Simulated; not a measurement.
## ScC under changes of volume

One of the cells (12.860 Å³/atom); the others are scaled copies at fixed shape and fractional positions:

```
Sc C
1.0
     0.00000    2.34287    2.34287
     2.34287    0.00000    2.34287
     2.34287    2.34287    0.00000
Sc C
1 1
Cartesian
  0.0000 0.0000 0.0000
  2.3429 2.3429 2.3429
```

The cell comes from a database or a generator and needn't be the stable form of this composition.

| Item | Value |
| --- | --- |
| Program | unnamed code |
| Functional | PBE |
| Potentials or basis | built-in PAW |
| Cutoff | 420 eV (not typed: the program's choice for these potentials) |
| k mesh | 10 × 10 × 10 |
| Occupations | fermi-dirac, width 0.05 eV |
| Spin | no spin polarisation |

```tsv
volume (Å³/atom)	energy over the lowest point (meV/atom)	pressure (GPa)
12.089	21.19	10.0
12.346	8.40	6.1
12.603	?	?
12.860	0.00	-0.5
13.117	3.27	-3.4
13.375	10.95	-6.0
13.632	22.56	-8.3
```

What does the run at 12.603 Å³/atom give?

Energy over the lowest point 1.54 meV/atom; pressure 2.6 GPa.

Worked out: A Birch-Murnaghan fit of order 3 (a polynomial in V^(-2/3)) to the other rows has its minimum at 12.81 Å³/atom with B0 = V·E''(V) = 153 GPa and B' = 4.0. It gives 1.53 meV/atom at 12.603 Å³/atom, against the run's 1.54, and -dE/dV = 2.6 GPa, against 2.6.

Energies are extrapolated to zero smearing.

Cost: 7 timed runs behind this (PBE single point; inputs of 2 atoms) took 0.52 to 0.67 s of wall time each (median 0.53 s), on 2 threads of Arm Neoverse V2. Launch command: `dft run input.yaml --threads 2 --pin off --max-ram 5120MiB --backend cpu --events-out ev --progress --plain --runs-dir out`. The hosts were shared, and the program was a development build.
